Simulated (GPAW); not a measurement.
# CdNi3N (P1) in GPAW: single point with PBE

Aim: the single point of CdNi3N with PBE.

Program: GPAW 26.7.0. These are calculated values, not measurements. Logs are shortened: lines on timing, memory, paths and dates and some standing lists are left out, and cuts for length are marked. The log counts tension as positive stress, the text compression.

## (1) The cell of the first run

The typed cell holds 5 atoms: a = 3.848 Å, b = 3.848 Å, c = 3.848 Å, α = 90.00°, β = 90.00°, γ = 90.00°.

## (2) Single point, PBE, collinear spin, ferromagnetic start (atoms moved at random, drawn with an rms of 0.05 Å)

File run.py:

```python
from ase import Atoms
from ase.dft.bandgap import bandgap
from ase.io import write
from ase.units import GPa
from gpaw import GPAW, PW

atoms = Atoms(['Cd', 'Ni', 'Ni', 'Ni', 'N'],
              cell=[[3.8483, 0.0, 0.0],
                    [0.0, 3.8483, 0.0],
                    [0.0, 0.0, 3.8483]],
              scaled_positions=[[-0.008808, 0.006361, 0.008559],
                                [0.5012, 0.509118, 0.004786],
                                [0.511081, -0.013016, 0.49013],
                                [-0.006627, 0.498026, 0.507416],
                                [0.507273, 0.502728, 0.500981]],
              pbc=True)
atoms.set_initial_magnetic_moments([0.0, 1.0, 1.0, 1.0, 0.0])

calc = GPAW(mode=PW(800),
            xc='PBE',
            kpts={'size': (7, 7, 7), 'gamma': True},
            occupations={'name': 'fermi-dirac', 'width': 0.05},
            nbands=55,
            convergence={'density': 1e-05, 'energy': 1e-05},
            maxiter=150,
            txt='gpaw.txt')
atoms.calc = calc
energy = atoms.get_potential_energy()
forces = atoms.get_forces()
stress = atoms.get_stress()
calc.write('gs.gpw')
write('result.traj', atoms)
print(f'Energy: {energy:.6f} eV')
print('Forces (eV/A):')
print(forces.round(4))
print('Stress (GPa):', (stress / GPa).round(3))
print('Moments:', calc.get_magnetic_moments().round(3))
print('Fermi level:', round(calc.get_fermi_level(), 4), 'eV')
print(f'Gap: {bandgap(calc)[0]:.4f} eV, direct: {bandgap(calc, direct=True)[0]:.4f} eV')
```

Potentials or basis: GPAW PAW data sets (gpaw-data 1.2.1), pw.

Started as:

```
$ OMP_NUM_THREADS=1 python run.py
```

gpaw.txt:

```text
__  _  _
 | _ |_)|_||  |
 |__||  | ||/\| - 26.7.0

Input parameters:
  mode=PW(ecut=800.0),
  convergence={'density': 1e-05, 'energy': 1e-05},
  kpts=MonkhorstPack(size=(7, 7, 7), gamma=True),
  maxiter=150,
  nbands=55,
  occupations=Occupations(name='fermi-dirac', width=0.05),
  xc=XC(name='PBE')

Diagonalizing LCAO Hamiltonian
Converting LCAO to pw mode
   .--------.
  /|        |
 * |        |
 | |   NNi Ni
 | |        |
 | .--------.
 |/    Ni  /
 *--------Cd

Atoms  # Å, Bohr magnetons
|   | symbol |         x |         y |        z |    initial magnetic moments |
|---|--------|-----------|-----------|----------|-----------------------------|
| 0 |     Cd | -0.033896 |  0.024479 | 0.032938 | ( 0.0000,  0.0000,  0.0000) |
| 1 |     Ni |  1.928768 |  1.959239 | 0.018418 | ( 0.0000,  0.0000,  1.0000) |
| 2 |     Ni |  1.966793 | -0.050089 | 1.886167 | ( 0.0000,  0.0000,  1.0000) |
| 3 |     Ni | -0.025503 |  1.916553 | 1.952689 | ( 0.0000,  0.0000,  1.0000) |
| 4 |      N |  1.952139 |  1.934648 | 1.927925 | ( 0.0000,  0.0000,  0.0000) |

Unit cell  # Å
| periodic |        x |        y |        z |  lengths |    angles |
|----------|----------|----------|----------|----------|-----------|
|      yes | 3.848300 | 0.000000 | 0.000000 | 3.848300 | 90.000000 |
|      yes | 0.000000 | 3.848300 | 0.000000 | 3.848300 | 90.000000 |
|      yes | 0.000000 | 0.000000 | 3.848300 | 3.848300 | 90.000000 |

Number of symmetries: 1
Symmetry operations  # r_c * U_cc + t_c -> r_c
|   | kind |            matrix            |
|---|------|------------------------------|
| 0 |  E   |  1, 0, 0,  0, 1, 0,  0, 0, 1 |

BZ-sampling:
  Number of BZ points: 343
  Number of IBZ points: 172

  Monkhorst-Pack size: [7, 7, 7]
  Monkhorst-Pack shift: [0, 0, 0]

K-points  # in reciprocal-cell coordinates
|     |                                coordinates |     weight |
|-----|--------------------------------------------|------------|
|   0 | (  0.00000000,   0.00000000,   0.00000000) | 0.00291545 |
|   1 | (  0.00000000,   0.00000000,   0.14285714) | 0.00583090 |
|   2 | (  0.00000000,   0.00000000,   0.28571429) | 0.00583090 |
|   3 | (  0.00000000,   0.00000000,   0.42857143) | 0.00583090 |
|   4 | (  0.00000000,   0.14285714,  -0.42857143) | 0.00583090 |
|   5 | (  0.00000000,   0.14285714,  -0.28571429) | 0.00583090 |
|   6 | (  0.00000000,   0.14285714,  -0.14285714) | 0.00583090 |
|   7 | (  0.00000000,   0.14285714,   0.00000000) | 0.00583090 |
|   8 | (  0.00000000,   0.14285714,   0.14285714) | 0.00583090 |
|   9 | (  0.00000000,   0.14285714,   0.28571429) | 0.00583090 |
| ... |                                            |            |
| 171 | (  0.42857143,   0.42857143,   0.42857143) | 0.00583090 |

Plane wave coefficients: 2956
Cutoff: 800.0 eV

Spin-components: 2 (collinear spins)
Bands:           55
Projectors:      29
Spin-degeneracy: 1
Datatype:        complex128

Parallelization:
  kpt:    1
  domain: 1
  band:   1

Density:
  Valence electrons: 65.0
  Components: 2
  Grid points: [27 27 27]
  Charge: 0.0  # |e|

Potential:
  Grid points: [27 27 27]

species:
  Cd:
    name:    Cadmium
    Z:       48.0
    valence: 12
    core:    36
    charge:  0.0  # [|e|]
    compensation charges:
      type: gauss
      rc: 0.38  # [Å]
      lmax: 2
    cutoffs:
      filter: 2.12  # [Å]
      core: 2.62  # [Å]
    projectors
    | kind |    occ | energy [eV] | rcut [Å] |
    |------|--------|-------------|----------|
    |   5s |  2.000 |      -5.655 |    1.191 |
    |   5p |  0.000 |      -1.186 |    1.228 |
    |   4d | 10.000 |     -11.739 |    1.164 |
    |    s |        |      21.556 |    1.191 |
    |    p |        |      26.026 |    1.228 |
    |    d |        |      15.473 |    1.164 |

    Using partial waves for Cd as LCAO basis

  Ni:
    name:    Nickel
    Z:       28.0
    valence: 16
    core:    12
    charge:  0.0  # [|e|]
    compensation charges:
      type: gauss
      rc: 0.36  # [Å]
      lmax: 2
    cutoffs:
      filter: 2.14  # [Å]
      core: 1.98  # [Å]
    projectors
    | kind |    occ | energy [eV] | rcut [Å] |
    |------|--------|-------------|----------|
    |   4s |  2.000 |      -5.642 |    1.164 |
    |   3p |  6.000 |     -71.394 |    1.207 |
    |   4p |  0.000 |      -1.226 |    1.207 |
    |   3d |  8.000 |      -8.875 |    1.138 |
    |    s |        |      21.570 |    1.164 |
    |    d |        |      18.337 |    1.138 |

    Using partial waves for Ni as LCAO basis

  N:
    name:    Nitrogen
    Z:       7.0
    valence: 5
    core:    2
    charge:  0.0  # [|e|]
    compensation charges:
      type: gauss
      rc: 0.18  # [Å]
      lmax: 2
    cutoffs:
      filter: 1.11  # [Å]
      core: 0.96  # [Å]
    projectors
    | kind |    occ | energy [eV] | rcut [Å] |
    |------|--------|-------------|----------|
    |   2s |  2.000 |     -18.583 |    0.603 |
    |   2p |  3.000 |      -7.089 |    0.529 |
    |    s |        |       8.629 |    0.603 |
    |    p |        |      20.123 |    0.529 |
    |    d |        |       0.000 |    0.577 |

    Using partial waves for N as LCAO basis

Reference energy: -277758.835183  # eV

eigensolver:
  PPCG
  Converge bands: occupied
  niter=2

density mixing:
  MSR1-Mixer
  Pratt-step length: 0.05
  Maximum mixing coefficient: 0.75
  Old densities: 10
  SVD Regularization: 0.005
  Good broyden scale: 1.0
  Trust region scale: 1.0
  Backstep threshold: 4.0
  History deletion threshold: 6.0
  Fourier metric: weight=20.0, sigma=0.015

occupation numbers:
  Fermi-Dirac:
    width: 0.0500  # eV

poisson solver:
  ecut: 6400.0  # eV

xc functional:
  name: PBE with 2 nearest neighbor stencil

convergence criteria:
- Maximum integral of absolute [dens]ity change: 1e-05 electrons / valence electron
- Maximum [total energy] change in last 3 cyles: 1e-05 eV / valence electron
- Maximum integral of absolute [eigenst]ate change: 4e-08 eV^2 / valence electron
maximum number of iterations: 150

SCF iterations
|iter     | |      energy | eigst |  dens |  magmom |
|---------|-|-------------|-------|-------|---------|
|iter:   1| |  -33.475370 | +0.58 |       |  +3.0019|
|iter:   2| |  -32.450512 | -1.32 | -0.99 |  +2.8930|
|iter:   3| |  -31.102880 | -1.70 | -1.09 |  +2.2961|
|iter:   4| |  -31.084004 | -2.71 | -1.37 |  +1.8492|
|iter:   5| |  -31.970028 | -2.38 | -1.54 |  +1.2727|
|iter:   6| |  -31.213567 | -2.39 | -1.42 |  +1.1339|
|iter:   7| |  -31.232513 | -3.16 | -1.72 |  +0.8329|
|iter:   8| |  -31.210246 | -3.32 | -1.86 |  +0.4384|
|iter:   9| |  -31.222171 | -3.88 | -2.22 |  +0.0631|
|iter:  10| |  -31.223331 | -4.61 | -2.57 |  +0.0523|
|iter:  11| |  -31.223694 | -5.00 | -2.85 |  +0.0229|
|iter:  12| |  -31.223754c| -5.88 | -3.50 |  +0.0108|
|iter:  13| |  -31.223775c| -6.17 | -3.88 |  +0.0027|
|iter:  14| |  -31.223776c| -7.17 | -4.30 |  +0.0000|
|iter:  15| |  -31.223776c| -7.53c| -4.74 |  -0.0002|
|iter:  16| |  -31.223776c| -8.71c| -4.98 |  -0.0002|
|iter:  17| |  -31.223776c| -8.89c| -4.80 |  -0.0001|
|iter:  18| |  -31.223776c| -8.35c| -5.13c|  -0.0000|

Converged in 18 steps
Energy contributions relative to reference atoms: (reference = -277758.835183)

Energy contributions:
  Kinetic:          46.380114
  Coulomb:         -35.973003
  Zero:              0.364906
  External:          0.000000
  Xc:              -41.983195
  Entropy:          -0.025196
  Spinorbit:         0.000000
  ----------------------------
  Free energy:     -31.236374
  Extrapolated:    -31.223776

dipole moment: (19.806484, -5.085181, -19.879373)  # |e|*Ang

Total magnetic moment: (0.000000, 0.000000, -0.000043)

Local magnetic moments
|        x |        y |         z |
|----------|----------|-----------|
| 0.000000 | 0.000000 |  0.000003 |  # Cd   0
| 0.000000 | 0.000000 | -0.000012 |  # Ni   1
| 0.000000 | 0.000000 |  0.000037 |  # Ni   2
| 0.000000 | 0.000000 | -0.000009 |  # Ni   3
| 0.000000 | 0.000000 | -0.000011 |  # N    4

Fermi level: 9.156
Eigenvalues  # (at kpt = [0.000, 0.000, 0.000])
| band index |      eig [eV] | occ [0-1] |      eig [eV] | occ [0-1] |
|------------|---------------|-----------|---------------|-----------|
|          0 |       -54.826 |     1.000 |       -54.826 |     1.000 |
|        ... |               |           |               |           |
|         25 |         7.649 |     1.000 |         7.649 |     1.000 |
|         26 |         8.099 |     1.000 |         8.099 |     1.000 |
|         27 |         8.109 |     1.000 |         8.109 |     1.000 |
|         28 |         8.116 |     1.000 |         8.116 |     1.000 |
|         29 |         8.514 |     1.000 |         8.514 |     1.000 |
|         30 |         8.522 |     1.000 |         8.522 |     1.000 |
[... 8 lines left out ...]
|         39 |        19.838 |     0.000 |        19.838 |     0.000 |
|         40 |        19.888 |     0.000 |        19.888 |     0.000 |
|        ... |               |           |               |           |
|         54 |        33.235 |     0.000 |        33.179 |     0.000 |

No gap
No difference between direct/indirect transitions

Forces  # eV/Ang
|        x |        y |        z |
|----------|----------|----------|
|  0.47491 | -0.04701 | -0.29869 |  # Cd   0
| -0.19820 | -0.24943 | -0.26650 |  # Ni   1
| -0.43813 |  0.87358 |  0.40790 |  # Ni   2
|  0.77248 |  0.01644 | -0.01037 |  # Ni   3
| -0.61111 | -0.59346 |  0.16750 |  # N    4

Stress tensor  # eV/Ang^3
|         x |         y |         z |
|-----------|-----------|-----------|
| -0.025835 |  0.000102 |  0.001828 |
|  0.000102 | -0.027383 | -0.000575 |
|  0.001828 | -0.000575 | -0.023655 |

# Writing to gs.gpw (mode='')
```

Wall time 18 min (1 thread of AMD EPYC 9R14 (Zen 4), shared host); peak memory 1.2 GiB.

Results:

```yaml
Free_energy: -31.2364 eV
Pressure: 4.1 GPa
Largest_force: 1.059 eV/Å
Band_gap_on_the_k_mesh: none (metal or under the smearing width)
Net_moment: 0.00 μB per cell
```

Forces on the atoms (eV/Å):
```
Cd   0.475 -0.047 -0.299
Ni  -0.198 -0.249 -0.267
Ni  -0.438  0.874  0.408
Ni   0.772  0.016 -0.010
N   -0.611 -0.593  0.167
```

Stress tensor (GPa, compression positive):
```
 4.14 -0.02 -0.29
-0.02  4.39  0.09
-0.29  0.09  3.79
```

Levels at points of the mesh, in eV from the Fermi level:
Spin up:
| k point | band 29 | band 30 | band 31 | band 32 | band 33 | band 34 | band 35 | band 36 | band 37 | band 38 |
| --- | --- | --- | --- | --- | --- | --- | --- | --- | --- | --- |
| (0.00, 0.00, 0.00) | -1.04 | -0.64 | -0.63 | -0.63 | -0.40 | 1.33 | 3.76 | 3.77 | 3.78 | 5.90 |
Spin down:
```
           k point  band 31  band 32  band 33  band 34  band 35  band 36
(0.00, 0.00, 0.00)    -0.63    -0.63    -0.40     1.33     3.76     3.77
```

Caveat: the stock nickel data set gives pressures a few GPa off other programs; the run has no moments, though such compounds are often magnetic; a magnetic state may lie lower.
